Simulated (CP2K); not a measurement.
The system is TiClO.

```
Ti Cl O
1.0
     3.38000    0.00000    0.00000
     0.00000    3.79000    0.00000
     0.00000    0.00000    8.03000
Ti Cl O
2 2 2
Cartesian
  1.6900 0.0000 7.0503
  0.0000 1.8950 0.9797
  0.0000 0.0000 5.4604
  1.6900 1.8950 2.5696
  0.0000 0.0000 0.5220
  1.6900 1.8950 7.5080
```

```yaml
Program: CP2K 2026.2
Task: relaxation of cell and atoms
Functional: LDA
Potentials_or_basis: GTH_POTENTIALS Ti GTH-PADE-q12, Cl GTH-PADE-q7, O GTH-PADE-q6; TZVP-MOLOPT-PBE-GTH basis
Density_cutoff: 8163 eV
k_mesh: 6 × 6 × 3
Occupations: fermi-dirac, width 0.05 eV
Spin: no spin polarisation
```

At the start: pressure -5.1 GPa; volume 17.14 Å³/atom.

Question: Where does the relaxation end?

Answer: Over 33 steps the energy falls by 139.5 meV/atom and the volume is 15.19 Å³/atom (-11.4 %); space group Pmmn (No. 59, to 0.05 Å).

The path:
| step | energy change (eV) | largest force (eV/Å) | volume (Å³) |
| --- | --- | --- | --- |
| 1 | 0.0000 | 1.9216 | 102.87 |
| 2 | -0.1183 | 1.5125 | 102.06 |
| 3 | -0.3843 | 0.2302 | 98.02 |
| 4 | -0.4175 | 0.2539 | 97.55 |
| 5 | -0.5002 | 1.3180 | 93.77 |
| 6 | -0.5983 | 0.6201 | 96.29 |
| 7 | -0.6208 | 0.6318 | 96.15 |
| 8 | -0.6563 | 0.5467 | 96.10 |
| 9 | -0.6831 | 0.3595 | 96.39 |
| 10 | -0.7095 | 0.4032 | 97.05 |
| 11 | -0.7270 | 0.4098 | 97.25 |
| 12 | -0.7424 | 0.3958 | 97.23 |
| 13 | -0.7546 | 0.3091 | 97.07 |
| 14 | -0.7724 | 0.1996 | 96.80 |
| 15 | -0.7808 | 0.1908 | 96.72 |
| 16 | -0.7860 | 0.1552 | 96.85 |
| 17 | -0.7923 | 0.1740 | 97.29 |
| 18 | -0.7972 | 0.1235 | 97.86 |
| 19 | -0.7993 | 0.0515 | 98.22 |
| 20 | -0.7998 | 0.0257 | 98.26 |
| 21 | -0.7999 | 0.0215 | 98.22 |
| 22 | -0.8002 | 0.0276 | 98.14 |
| 23 | -0.8008 | 0.0392 | 97.94 |
| 24 | -0.8024 | 0.0573 | 97.47 |
| 25 | -0.8066 | 0.0849 | 96.28 |
| 26 | -0.8153 | 0.1148 | 93.62 |
| 27 | -0.8239 | 0.1052 | 90.83 |
| 28 | -0.8334 | 0.0602 | 90.92 |
| 29 | -0.8372 | 0.0139 | 91.45 |
| 30 | -0.8373 | 0.0035 | 91.02 |
| 31 | -0.8373 | 0.0003 | 91.15 |
| 32 | -0.8373 | 0.0001 | 91.14 |
| 33 | -0.8373 | 0.0001 | 91.14 |

Final structure:
```cif
data_structure
_symmetry_space_group_name_H-M 'P 1'
_symmetry_Int_Tables_number 1
_cell_length_a 3.1817
_cell_length_b 3.9401
_cell_length_c 7.2704
_cell_angle_alpha 90.000
_cell_angle_beta 90.000
_cell_angle_gamma 90.000
_cell_volume 91.14
loop_
_atom_site_label
_atom_site_type_symbol
_atom_site_fract_x
_atom_site_fract_y
_atom_site_fract_z
_atom_site_occupancy
Ti1 Ti 0.50000 0.00000 0.90719 1
Ti2 Ti 0.00000 0.50000 0.09281 1
Cl1 Cl 0.00000 0.00000 0.66418 1
Cl2 Cl 0.50000 0.50000 0.33582 1
O1 O 0.00000 0.00000 0.08271 1
O2 O 0.50000 0.50000 0.91729 1
```

Caveat: the volume moved by -11 % from the deposited cell, more than functionals usually miss; the basis of atomic orbitals isn't converged, which shifts pressures, moduli and gaps.

Time and hardware: the LDA cell relaxation behind this (6 atoms in its input) took 16 min (wall time) on 2 MPI ranks of Arm Neoverse V2. Command: `OMP_NUM_THREADS=1 mpirun -n 2 cp2k.psmp -i ticlo_vcrelax.inp -o ticlo_vcrelax.out`. The host was shared with other jobs, which can slow a run.
